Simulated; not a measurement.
## Li₂O (Fm-3m) under strain

A 3-atom cell of Li₂O started from a crystallographic database, relaxed with r2SCAN. It is cubic, Fm-3m (No. 225); a = 4.573 Å in the conventional setting, 7.97 Å³ an atom. Around Li lie 4 O at 1.98 Å; around O lie 8 Li at 1.98 Å.

The axes x, y and z are those of this cell:
```
CELL_PARAMETERS angstrom
0.00000 2.28637 2.28637
2.28637 0.00000 2.28637
2.28637 2.28637 0.00000
ATOMIC_POSITIONS crystal
Li 0.25000 0.25000 0.25000
Li 0.75000 0.75000 0.75000
O 0.00000 0.00000 0.00000
```

Unstrained: The PBE gap is indirect, 5.050 eV (Γ to X), below the direct gap of 5.493 eV at Γ. r2SCAN gives an indirect gap of 5.767 eV, from Γ to X; the least direct gap is 6.204 eV at Γ. With HSE06 the valence top lies at Γ and the conduction bottom at X, 6.654 eV higher; the smallest vertical gap, at Γ, is 7.161 eV. Meshes: PBE 10×10×10, r2SCAN 10×10×10, HSE06 6×6×6. Strains are changes of length per length, and xy shears are angles. After each strain the atoms were relaxed again with r2SCAN within the symmetry that the strain leaves, so tilts or polar shifts that break it weren't tested; points keep the names that they have in the unstrained zone. The values are computed, spin-unpolarised, and not measurements.

Changes of the least gap in eV (an overlap counts as a negative gap):
```json
{"strain": "isotropic -1.17 % on every length", "volume change (%)": "-3.5", "space group": "Fm-3m", "PBE": "+0.069", "r2SCAN": "+0.075", "HSE06": "+0.084", "energy rise, r2SCAN (meV/atom)": "2.8"}
{"strain": "xy shear, engineering strain (angle) -2.74 %", "volume change (%)": "0.0", "space group": "Immm", "PBE": "-0.039", "r2SCAN": "-0.040", "HSE06": "-0.032", "energy rise, r2SCAN (meV/atom)": "1.2"}
{"strain": "biaxial -2.37 % in x and y, z held", "volume change (%)": "-4.7", "space group": "I4/mmm", "PBE": "+0.038", "r2SCAN": "+0.046", "HSE06": "+0.056", "energy rise, r2SCAN (meV/atom)": "7.0"}
{"strain": "uniaxial +5.16 % along y", "volume change (%)": "+5.2", "space group": "I4/mmm", "PBE": "-0.204", "r2SCAN": "-0.215", "HSE06": "-0.228", "energy rise, r2SCAN (meV/atom)": "13.8"}
```

Isotropic -1.17 % on every length. HSE06: the gap goes from 6.654 to 6.738 eV (+0.084 eV). Stress change with r2SCAN, compression positive: xx +3.29, yy +3.29, zz +3.29 GPa. For HSE06, dE_g/d ln V = -2.4 eV over this step.

Xy shear, engineering strain (angle) -2.74 %. HSE06: the gap goes from 6.654 to 6.622 eV (-0.032 eV); with r2SCAN the top three valence levels at Γ, degenerate before, become 1+1+1 from the top over 72 meV. Stress change with r2SCAN, compression positive: xx +0.08, yy +0.08, zz +0.04, xy +1.75 GPa.

Biaxial -2.37 % in x and y, z held. HSE06: the gap goes from 6.654 to 6.710 eV (+0.056 eV); with r2SCAN the top three valence levels at Γ, degenerate before, become 2+1 from the top over 81 meV. Stress change with r2SCAN, compression positive: xx +6.26, yy +6.26, zz +1.23 GPa.

Uniaxial +5.16 % along y, other directions held. HSE06: the gap goes from 6.654 to 6.426 eV (-0.228 eV); the X points, equivalent before, split by 160 meV, and the conduction bottom lies at those like (0, 1/2, 1/2); with r2SCAN the top three valence levels at Γ, degenerate before, become 2+1 from the top over 166 meV. Stress change with r2SCAN, compression positive: xx -0.70, yy -10.56, zz -0.70 GPa.

The meshes of the hybrids are coarse, so their gaps aren't converged to the digits shown.

The splittings at Γ are without spin-orbit coupling, which regroups them where it is of like size or larger.

Wall time of the runs with 3 atoms in the input: PBE single point (5 runs), 0.47 to 1 s each; r2SCAN single point (5 runs), 0.83 to 1.9 s each; HSE06 single point (5 runs), 8.5 to 14 s each. They ran on 4 threads of Arm Neoverse V1. Launch command: `dft run input.yaml --threads 4 --pin off --max-ram 4608MiB --backend cpu --events-out ev --progress --plain --runs-dir out`. The times give a sense of scale, and aren't a controlled comparison. The hosts were shared with other jobs. The program was a development build.
